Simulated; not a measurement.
**PtS under changes of volume**

One of the cells (18.672 Å³/atom); the others are scaled copies at fixed shape and fractional positions:

```
Pt S
1.0
     3.49446    0.00000    0.00000
     0.00000    3.49446    0.00000
     0.00000    0.00000    6.11629
Pt S
2 2
Direct
  0.00000 0.50000 0.00000
  0.50000 0.00000 0.50000
  0.00000 0.00000 0.25000
  0.00000 0.00000 0.75000
```

The cell comes from a database or a generator and needn't be the stable form of this composition.

* Program: an electronic-structure code
* Functional: r2SCAN
* Potentials or basis: all-electron LAPW, scalar-relativistic
* Cutoff: 281 eV (chosen from the basis error)
* Basis error allowed: 0.002 eV/atom
* k mesh: 8 × 8 × 5
* Occupations: fermi-dirac, width 0.05 eV
* Spin: no spin polarisation

| volume (Å³/atom) | energy over the lowest point (meV/atom) | pressure (GPa) | gap on the mesh (eV) |
| --- | --- | --- | --- |
| 17.552 | ? | ? | ? |
| 17.925 | 15.25 | 6.9 | 1.01 |
| 18.298 | 3.61 | 3.2 | 0.90 |
| 18.672 | 0.00 | 0.0 | 0.81 |
| 19.045 | 3.54 | -2.9 | 0.72 |
| 19.419 | 13.42 | -5.5 | 0.63 |
| 19.792 | 28.89 | -7.7 | 0.55 |

**Question.** What does the run at 17.552 Å³/atom give?

**Answer.** Energy over the lowest point 35.98 meV/atom; pressure 11.0 GPa; gap on the mesh 1.12 eV.

Worked out: A Birch-Murnaghan fit of order 3 (a polynomial in V^(-2/3)) to the other rows has its minimum at 18.67 Å³/atom with B0 = V·E''(V) = 153 GPa and B' = 5.0 at fixed shape and positions, which overstates the stiffness. It gives 35.95 meV/atom at 17.552 Å³/atom, against the run's 35.98, and -dE/dV = 11.0 GPa, against 11.0. A straight line through the other rows of the gap, of slope -4.62 eV per unit of ln V (its deformation potential), extrapolates to 1.10 eV, against the run's 1.12.

Energies are extrapolated to zero smearing.

Caveats: spin-orbit coupling is left out, which moves the levels of the heavy elements; an odd mesh through Γ misses points on the zone boundary, where band edges often lie.

Timing: 7 timed runs behind this (r2SCAN single point; inputs of 4 atoms) took 27 to 30 s of wall time each (median 30 s), on 2 threads of Arm Neoverse V2. Launch command: `dft run input.yaml --threads 2 --pin off --max-ram 6144MiB --backend cpu --events-out ev --progress --plain --runs-dir out`. The hosts were shared, so the times are rough. The program was a development build.
